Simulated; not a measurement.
**YRh₂: enthalpy against pressure**

YRh₂, Fd-3m, a = 7.444 Å. The structure is a COD entry; whether it is the stable form wasn't checked. The program: PBEsol, PAW, 420 eV, Γ-centred 8×8×8 mesh on 6 atoms, Gaussian smearing 0.10 eV; no spin polarisation. Cell and atoms are relaxed at each pressure, and no other structure is tried, so the rows at high pressure may lie past a change of phase. y is the enthalpy over the state at zero pressure; there V0 = 17.185 Å³/atom. The pressures are the targets, met within 0.05 GPa.

```
P (GPa) y (eV/atom)
   -1.0      -0.1076
    0.0       0.0000
    1.0       0.1069
    4.0       0.4242
   12.0       1.2472
   25.0            ?
   50.0       4.8296
   90.0       8.2192
```

Q: Fit y = c1 P + c2 P² + c3 P³ to the other rows, say what c1 and c2 mean, and predict the missing value.

A: Least squares on the rows shown. y = 0.10679 P − 0.00024417 P² + 8.0360×10⁻⁷ P³. Since dH/dP = V, c1 is V0: 0.10679 eV/GPa × 160.2 = 17.108 Å³ against 17.185; c2 = −V0/(2B0) gives B0 = 219 GPa, where a Birch–Murnaghan fit to the volumes of the same runs (not shown) gives 173 GPa: a cubic over this range folds the higher terms into c2. At P = 25.0 the fit asked for gives 2.5297 eV/atom. The run gave 2.5253 eV/atom, so the fit is 0.0044 eV/atom too high, 0.053 % of the span of the series, against an rms of 0.0005 eV/atom on the fitted rows. With a term in P⁴ added, a fit to the same known rows predicts 2.5243 eV/atom, so most of the miss is curvature that the known rows already hold.

The mesh isn't the same in all rows (8×8×8, 10×10×10).

Cost: 8 of the runs behind this (inputs of 6 atoms) took 4.8 to 54 s of wall time each (median 9.2 s), on one thread of AMD EPYC 9R45 (Zen 5) or Intel Xeon Platinum 8259CL (Skylake/Cascade Lake). For example: PBEsol cell relaxation, 54 s. Launch command: `dft run input.yaml --threads 1 --pin off --max-ram 2560MiB --backend cpu --events-out ev --progress --plain --runs-dir out`. The hosts were shared, so the times are rough. The program was a development build.
